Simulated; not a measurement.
# Calculated 17O NMR of the central transition for RbPH₂O₄

Cell: a computed structure from the Materials Project (it need not be an observed phase).

```cif
data_RbPH2O4
_symmetry_space_group_name_H-M 'P2_1/m'
_symmetry_Int_Tables_number 11
_cell_length_a 4.9017
_cell_length_b 6.2169
_cell_length_c 7.5463
_cell_angle_alpha 90.000
_cell_angle_beta 108.141
_cell_angle_gamma 90.000
loop_
_atom_site_label
_atom_site_type_symbol
_atom_site_symmetry_multiplicity
_atom_site_Wyckoff_symbol
_atom_site_fract_x
_atom_site_fract_y
_atom_site_fract_z
Rb Rb 2 e 0.7908 0.7500 0.7428
H3 H 2 e 0.8213 0.2500 0.6188
H5 H 2 b 0.5000 0.0000 0.0000
P P 2 e 0.2963 0.2500 0.7525
O9 O 2 e 0.0053 0.2500 0.5829
O11 O 2 e 0.5377 0.2500 0.6662
O13 O 4 f 0.2907 0.0448 0.8703
```

One atom of each set is listed.

Method: Kohn–Sham DFT, r2SCAN, plane waves and PAW, scalar-relativistic, 500 eV cutoff, Γ-centred 5×4×3 k-points, Fermi–Dirac smearing 0.02 eV.

17O has I = 5/2 and Q = -25.58 mb (Pyykkö 2018); at 23.5 T its Larmor frequency is ν₀ = 135.7 MHz. Only the quadrupole interaction is simulated: positions count from each site's isotropic chemical shift, and J coupling is left out, as are shift anisotropy and dipolar coupling, which fast spinning averages.

Task: What does the 17O spectrum (fast magic-angle spinning) show for each site?

Result: 

| site | first shell | C_Q (MHz) | η | P_Q (MHz) | δ_QIS (ppm) | breadth (kHz) |
| --- | --- | --- | --- | --- | --- | --- |
| O9 | 1 H at 1.02 Å, 1 P at 1.59 Å, angle 116°; also 1 Rb at 2.93 Å | -7.30 | 0.83 | 8.09 | -21.3 | 6.54 |
| O11 | 1 P at 1.52 Å; also 1 H at 1.54 Å, 3 Rb at 3.00–3.33 Å | -5.92 | 0.10 | 5.93 | -11.5 | 3.43 |
| O13 | 1 H at 1.21 Å, 1 P at 1.56 Å, angle 119°; also 2 Rb at 2.97–3.32 Å | -5.99 | 0.60 | 6.34 | -13.1 | 4.12 |

δ_QIS = −(ν_Q²/30ν₀²)[I(I+1) − 3/4](1 + η²/3) × 10⁶ ppm with ν_Q = 3|C_Q|/[2I(2I−1)]; it falls as 1/B₀² in ppm, and the breadth as 1/B₀ in kHz.

At O11 V_zz points along its bond to P (within 1°).

The largest force is 0.7 eV/Å, so the atoms aren't at the calculated equilibrium and relaxing them would move these values.

Time and hardware: the run behind this (16 atoms in its input) took 32 s of wall time on one thread of Intel Xeon 6975P-C (Granite Rapids). Command: `dft run input.yaml --threads 1 --pin off --max-ram 2560MiB --backend cpu --events-out ev --progress --plain --runs-dir out`. The host was shared, and the program was a development build.
